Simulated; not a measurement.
The system is GeSe.

```
CELL_PARAMETERS angstrom
0.00000 2.80845 2.80845
2.80845 0.00000 2.80845
2.80845 2.80845 0.00000
ATOMIC_POSITIONS crystal
Se 0.50000 0.50000 0.50000
Ge 0.00000 0.00000 0.00000
```

Measurements of this composition are mostly on another form, of space group No. 62.

Base run:

- Program: an electronic-structure code
- Functional: PBEsol
- Potentials or basis: built-in PAW
- Cutoff: 420 eV (not typed: the program's choice for these potentials)
- k mesh: 8 × 8 × 8
- Occupations: fermi-dirac, width 0.05 eV
- Spin: no spin polarisation

Its results: band gap on the k mesh 0.20 eV, direct; pressure -1.9 GPa.

After a change of settings the same cell gave: band gap on the k mesh 0.12 eV, direct; pressure 3.2 GPa. Which change was it?
A. functional from PBEsol to r2SCAN; cutoff from 420 eV (not typed: the program's choice for these potentials) to 500 eV (not typed: the program's choice for these potentials)
B. functional from PBEsol to BLYP
C. functional from PBEsol to RPBE
D. k mesh from 8 × 8 × 8 to 6 × 6 × 6; spin from no spin polarisation to spin-orbit coupling, no magnetisation; potential files from those of the base run to others of the same set

C.

RPBE binds less tightly than PBEsol, so the same cell stands under more pressure.

Caveats: the PAW data sets come from PBE, with cores solved anew for the run's functional, which leaves a small shift of forces and pressure; the k mesh misses the band edges, so the gap on the mesh is wider than the one along the path (some runs).

Runs at the PBE level aren't shown here.

Time and hardware: 6 timed runs behind this (inputs of 2 atoms) took 1.2 to 9.1 s of wall time each (median 1.2 s), on 2 threads of Intel Xeon 6975P-C (Granite Rapids). Among them: PBEsol band structure, 1.2 s; RPBE band structure, 1.2 s; BLYP band structure, 1.2 s; r2SCAN band structure, 2.7 s; PBEsol band structure with spin-orbit coupling, 9.1 s. Each time covers all that its run computed. The hosts were shared with other jobs. The program was a development build.
